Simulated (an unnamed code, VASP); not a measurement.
**Two plane-wave programs on TlCl**

```
Tl Cl
1.0
     0.00000    3.09843    3.09843
     3.09843    0.00000    3.09843
     3.09843    3.09843    0.00000
Tl Cl
1 1
Direct
  0.00000 0.00000 0.00000
  0.50000 0.50000 0.50000
```

Alike in both runs: functional LDA; k mesh 8 × 8 × 8; no spin polarisation.

The unnamed code relaxed the structure, and its values are those at the end. VASP's run is a single point on that final structure, the one shown.

|  | VASP | unnamed code |
| --- | --- | --- |
| version | VASP 6.6.1 | unnamed code |
| potentials or method | VASP PAW LDA potentials, release 64 (Tl_d, Cl) | scalar-relativistic, plane waves, PAW |
| plane-wave cutoff (eV) | 520 | 420 |
| occupations | gaussian, width 0.01 eV | fixed |
| valence electrons in the cell | 20 | 20 |

|  | VASP | unnamed code | unnamed code less VASP |
| --- | --- | --- | --- |
| gap on the k mesh at the Fermi level (eV) | 1.70 | 1.73 | +0.027 |
| least direct gap on the mesh (eV) | 1.70 | 1.73 | +0.027 |
| pressure (GPa) | 0.0 | 0.0 | -0.01 |

Caveats: spin-orbit coupling is left out, which as a rule narrows the gap of such compounds by several tenths of an eV. A k mesh can miss the band edges.
